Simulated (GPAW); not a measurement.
# AgI (Fm-3m) in GPAW: single point with PBE

Aim: the single point of AgI with PBE.

All numbers are computed with GPAW 26.7.0; they aren't measurements. Logs are shortened: lines on timing, memory, paths and dates and some standing lists are left out, and cuts for length are marked. The log counts tension as positive stress, the text compression.

**1. The structure**

It takes space group Fm-3m (No. 225, cubic). The conventional cell has a = 6.169 Å, b = 6.169 Å, c = 6.169 Å, α = 90.00°, β = 90.00°, γ = 90.00°. I (site symmetry m-3m) has 6 Ag at 3.08 Å as nearest neighbours. Ag (site symmetry m-3m) is surrounded by 6 I at 3.08 Å.

Measurements of this composition are mostly on another form, of space group No. 229.

**2. Single point, PBE**

Input file run.py:

```python
from ase.io import read
from gpaw import PW
from gpaw.dft import DFT

atoms = read('AgI.cif')

dft = DFT(atoms,
          mode=PW(600),
          xc='PBE',
          kpts={'size': (8, 8, 8), 'gamma': True},
          occupations={'name': 'fermi-dirac', 'width': 0.05},
          nbands=23,
          convergence={'density': 1e-05, 'energy': 1e-05},
          maxiter=150,
          txt='gpaw.txt')
print(f'Energy: {dft.calculate_energy():.6f} eV')
print('Forces (eV/A):')
print(dft.calculate_forces().round(4))
print('Stress (eV/A^3):', dft.calculate_stress().round(6))
dft.write_gpw_file('gs.gpw')
```

Input file AgI.cif:

```cif
data_AgI
_cell_length_a 4.36214173
_cell_length_b 4.36214173
_cell_length_c 4.36214173
_cell_angle_alpha 60.00000000
_cell_angle_beta 60.00000000
_cell_angle_gamma 60.00000000
_space_group_name_H-M_alt 'P1'
_space_group_name_Hall 'P 1'
_space_group_IT_number 1
loop_
_space_group_symop_operation_xyz
'x,y,z'
loop_
_atom_site_label
_atom_site_type_symbol
_atom_site_symmetry_multiplicity
_atom_site_Wyckoff_symbol
_atom_site_fract_x
_atom_site_fract_y
_atom_site_fract_z
_atom_site_occupancy
I1 I 1 a 0.5000000000 0.5000000000 0.5000000000 1
Ag1 Ag 1 a 0.0000000000 0.0000000000 0.0000000000 1
```

Potentials or basis: GPAW PAW data sets (gpaw-data 1.2.1), pw.

Started as:

```sh
$ OMP_NUM_THREADS=1 python run.py
```

gpaw.txt:

```text
Diagonalizing LCAO Hamiltonian
Converting LCAO to pw mode

                    I

       Ag

Atoms  # Å, Bohr magnetons
|   | symbol |        x |        y |        z |    initial magnetic moments |
|---|--------|----------|----------|----------|-----------------------------|
| 0 |      I | 4.362142 | 2.518484 | 1.780837 | ( 0.0000,  0.0000,  0.0000) |
| 1 |     Ag | 0.000000 | 0.000000 | 0.000000 | ( 0.0000,  0.0000,  0.0000) |

Unit cell  # Å
| periodic |        x |        y |        z |  lengths |    angles |
|----------|----------|----------|----------|----------|-----------|
|      yes | 4.362142 | 0.000000 | 0.000000 | 4.362142 | 60.000000 |
|      yes | 2.181071 | 3.777726 | 0.000000 | 4.362142 | 60.000000 |
|      yes | 2.181071 | 1.259242 | 3.561674 | 4.362142 | 60.000000 |

Number of symmetries: 48
Symmetry operations  # r_c * U_cc + t_c -> r_c
|    | kind |            matrix            |
|----|------|------------------------------|
|  0 |  σ   |  1, 0, 0,  1, 0,-1,  1,-1, 0 |
|  1 |  C2  |  1, 0, 0,  1,-1, 0,  1, 0,-1 |
|  2 |  E   |  1, 0, 0,  0, 1, 0,  0, 0, 1 |
|  3 |  σ   |  1, 0, 0,  0, 0, 1,  0, 1, 0 |
|  4 |  C4  |  1, 0,-1,  1, 0, 0,  1,-1, 0 |
|  5 |  S6  |  1, 0,-1,  1,-1, 0,  1, 0, 0 |
|  6 |  σ   |  1, 0,-1,  0, 1,-1,  0, 0,-1 |
|  7 |  C3  |  1, 0,-1,  0, 0,-1,  0, 1,-1 |
|  8 |  S6  |  1,-1, 0,  1, 0, 0,  1, 0,-1 |
|  9 |  C4  |  1,-1, 0,  1, 0,-1,  1, 0, 0 |
| 10 |  C3  |  1,-1, 0,  0,-1, 1,  0,-1, 0 |
| 11 |  σ   |  1,-1, 0,  0,-1, 0,  0,-1, 1 |
| 12 |  σ   |  0, 1, 0,  1, 0, 0,  0, 0, 1 |
| 13 |  C4  |  0, 1, 0,  0, 1,-1, -1, 1, 0 |
| 14 |  C3  |  0, 1, 0,  0, 0, 1,  1, 0, 0 |
| 15 |  S6  |  0, 1, 0, -1, 1, 0,  0, 1,-1 |
| 16 |  C2  |  0, 1,-1,  1, 0,-1,  0, 0,-1 |
| 17 |  σ   |  0, 1,-1,  0, 1, 0, -1, 1, 0 |
| 18 |  S4  |  0, 1,-1,  0, 0,-1,  1, 0,-1 |
| 19 |  C4  |  0, 1,-1, -1, 1, 0,  0, 1, 0 |
| 20 |  C3  |  0, 0, 1,  1, 0, 0,  0, 1, 0 |
| 21 |  σ   |  0, 0, 1,  0, 1, 0,  1, 0, 0 |
| 22 |  S6  |  0, 0, 1,  0,-1, 1, -1, 0, 1 |
| 23 |  C4  |  0, 0, 1, -1, 0, 1,  0,-1, 1 |
| 24 |  S4  |  0, 0,-1,  1, 0,-1,  0, 1,-1 |
| 25 |  C3  |  0, 0,-1,  0, 1,-1,  1, 0,-1 |
| 26 |  C2  |  0, 0,-1,  0,-1, 0, -1, 0, 0 |
| 27 |  S6  |  0, 0,-1, -1, 0, 0,  0,-1, 0 |
| 28 |  S4  |  0,-1, 1,  1,-1, 0,  0,-1, 0 |
| 29 |  C4  |  0,-1, 1,  0, 0, 1, -1, 0, 1 |
| 30 |  C2  |  0,-1, 1,  0,-1, 0,  1,-1, 0 |
| 31 |  σ   |  0,-1, 1, -1, 0, 1,  0, 0, 1 |
| 32 |  C3  |  0,-1, 0,  1,-1, 0,  0,-1, 1 |
| 33 |  S6  |  0,-1, 0,  0, 0,-1, -1, 0, 0 |
| 34 |  S4  |  0,-1, 0,  0,-1, 1,  1,-1, 0 |
| 35 |  C2  |  0,-1, 0, -1, 0, 0,  0, 0,-1 |
| 36 |  C2  | -1, 1, 0,  0, 1, 0,  0, 1,-1 |
| 37 |  S6  | -1, 1, 0,  0, 1,-1,  0, 1, 0 |
| 38 |  S4  | -1, 1, 0, -1, 0, 1, -1, 0, 0 |
| 39 |  C3  | -1, 1, 0, -1, 0, 0, -1, 0, 1 |
| 40 |  S6  | -1, 0, 1,  0, 0, 1,  0,-1, 1 |
| 41 |  C2  | -1, 0, 1,  0,-1, 1,  0, 0, 1 |
| 42 |  C3  | -1, 0, 1, -1, 1, 0, -1, 0, 0 |
| 43 |  S4  | -1, 0, 1, -1, 0, 0, -1, 1, 0 |
| 44 |  C2  | -1, 0, 0,  0, 0,-1,  0,-1, 0 |
| 45 |  i   | -1, 0, 0,  0,-1, 0,  0, 0,-1 |
| 46 |  σ   | -1, 0, 0, -1, 1, 0, -1, 0, 1 |
| 47 |  C2  | -1, 0, 0, -1, 0, 1, -1, 1, 0 |

BZ-sampling:
  Number of BZ points: 512
  Number of IBZ points: 29

  Monkhorst-Pack size: [8, 8, 8]
  Monkhorst-Pack shift: [0.0625, 0.0625, 0.0625]

K-points  # in reciprocal-cell coordinates
|     |                                coordinates |     weight |
|-----|--------------------------------------------|------------|
|   0 | (  0.00000000,   0.00000000,   0.00000000) | 0.00195312 |
|   1 | (  0.12500000,   0.12500000,   0.00000000) | 0.01171875 |
|   2 | (  0.12500000,   0.12500000,   0.12500000) | 0.01562500 |
|   3 | (  0.25000000,   0.12500000,   0.12500000) | 0.02343750 |
|   4 | (  0.25000000,   0.25000000,   0.00000000) | 0.01171875 |
|   5 | (  0.25000000,   0.25000000,   0.12500000) | 0.04687500 |
|   6 | (  0.25000000,   0.25000000,   0.25000000) | 0.01562500 |
|   7 | (  0.37500000,   0.25000000,  -0.37500000) | 0.04687500 |
|   8 | (  0.37500000,   0.25000000,   0.12500000) | 0.04687500 |
|   9 | (  0.37500000,   0.25000000,   0.25000000) | 0.04687500 |
| ... |                                            |            |
|  28 | (  0.50000000,   0.50000000,   0.50000000) | 0.00781250 |

Plane wave coefficients: 1972
Cutoff: 600.0 eV

Spin-components: 1 (collinear spins)
Bands:           23
Projectors:      11
Spin-degeneracy: 2
Datatype:        complex128

Density:
  Valence electrons: 24.0
  Components: 1
  Grid points: [25 25 25]
  Charge: 0.0  # |e|

Potential:
  Grid points: [25 25 25]

species:
  I:
    name:    Iodine
    Z:       53.0
    valence: 7
    core:    46
    charge:  0.0  # [|e|]
    compensation charges:
      type: gauss
      rc: 0.37  # [Å]
      lmax: 2
    cutoffs:
      filter: 2.06  # [Å]
      core: 2.90  # [Å]
    projectors
    | kind |    occ | energy [eV] | rcut [Å] |
    |------|--------|-------------|----------|
    |   5s |  2.000 |     -17.382 |    1.164 |
    |   5p |  5.000 |      -7.088 |    1.164 |
    |    s |        |       9.829 |    1.164 |
    |    p |        |      20.123 |    1.164 |
    |    d |        |       0.000 |    1.164 |

    Using partial waves for I as LCAO basis

  Ag:
    name:    Silver
    Z:       47.0
    valence: 17
    core:    30
    charge:  0.0  # [|e|]
    compensation charges:
      type: gauss
      rc: 0.40  # [Å]
      lmax: 2
    cutoffs:
      filter: 2.35  # [Å]
      core: 2.19  # [Å]
    projectors
    | kind |    occ | energy [eV] | rcut [Å] |
    |------|--------|-------------|----------|
    |   5s |  1.000 |      -4.401 |    1.286 |
    |   4p |  6.000 |     -58.577 |    1.328 |
    |   5p |  0.000 |      -0.738 |    1.328 |
    |   4d | 10.000 |      -7.446 |    1.180 |
    |    s |        |      22.811 |    1.286 |
    |    d |        |      19.766 |    1.180 |

    Using partial waves for Ag as LCAO basis

Reference energy: -338138.622020  # eV

eigensolver:
  PPCG
  Converge bands: occupied
  niter=2

density mixing:
  MSR1-Mixer
  Pratt-step length: 0.05
  Maximum mixing coefficient: 0.75
  Old densities: 10
  SVD Regularization: 0.005
  Good broyden scale: 1.0
  Trust region scale: 1.0
  Backstep threshold: 4.0
  History deletion threshold: 6.0
  Fourier metric: weight=20.0, sigma=0.015

occupation numbers:
  Fermi-Dirac:
    width: 0.0500  # eV

poisson solver:
  ecut: 4800.0  # eV

xc functional:
[... 9 lines left out ...]
|iter     | |      energy | eigst |  dens |
|---------|-|-------------|-------|-------|
|iter:   1| |   -4.785100 | -0.85 |       |
|iter:   2| |   -4.765127 | -3.09 | -1.66 |
|iter:   3| |   -4.706703 | -2.67 | -1.70 |
|iter:   4| |   -4.706563 | -3.96 | -2.07 |
|iter:   5| |   -4.706815 | -4.40 | -2.41 |
|iter:   6| |   -4.706847 | -5.98 | -3.24 |
|iter:   7| |   -4.706851c| -7.13 | -3.75 |
|iter:   8| |   -4.706851c| -8.42c| -4.56 |
|iter:   9| |   -4.706851c| -8.72c| -5.27c|
SCF steps: 9
Energy contributions relative to reference atoms: (reference = -338138.622020)

Energy contributions:
  Kinetic:           7.397035
  Coulomb:          -7.479336
  Zero:              0.047832
  External:          0.000000
  Xc:               -4.672372
  Entropy:          -0.000019
  Spinorbit:         0.000000
  ----------------------------
  Free energy:      -4.706861
  Extrapolated:     -4.706851

Forces  # eV/Ang
|       x |        y |        z |
|---------|----------|----------|
| 0.00000 | -0.00000 | -0.00000 |  # I    0
| 0.00000 | -0.00000 | -0.00000 |  # Ag   1

Stress tensor  # eV/Ang^3
|         x |         y |         z |
|-----------|-----------|-----------|
| -0.000011 | -0.000000 |  0.000000 |
| -0.000000 | -0.000011 | -0.000000 |
|  0.000000 |  0.000000 | -0.000011 |

Writing to gs.gpw (mode='')

  __  _  _
 | _ |_)|_||  |
 |__||  | ||/\| - 26.7.0

Input parameters:
  mode=PW(ecut=600.0),
  convergence={'density': 1e-05, 'energy': 1e-05},
  kpts=MonkhorstPack(size=(8, 8, 8), gamma=True),
  maxiter=150,
  nbands=23,
  occupations=Occupations(name='fermi-dirac', width=0.05),
  xc=XC(name='PBE')
# Writing to gs.gpw (mode='')
```

Run time: 21 s. Hardware: 1 thread of Arm Neoverse V1, shared host; peak memory 0.17 GiB.

What came out:

```yaml
Free_energy: -4.7069 eV
Pressure: 0.0 GPa
Band_gap_on_the_k_mesh: 0.72 eV, indirect (least direct gap 2.28 eV)
```

Caveat: spin-orbit coupling is left out, which moves the levels of the heavy elements. A k mesh can miss the band edges.
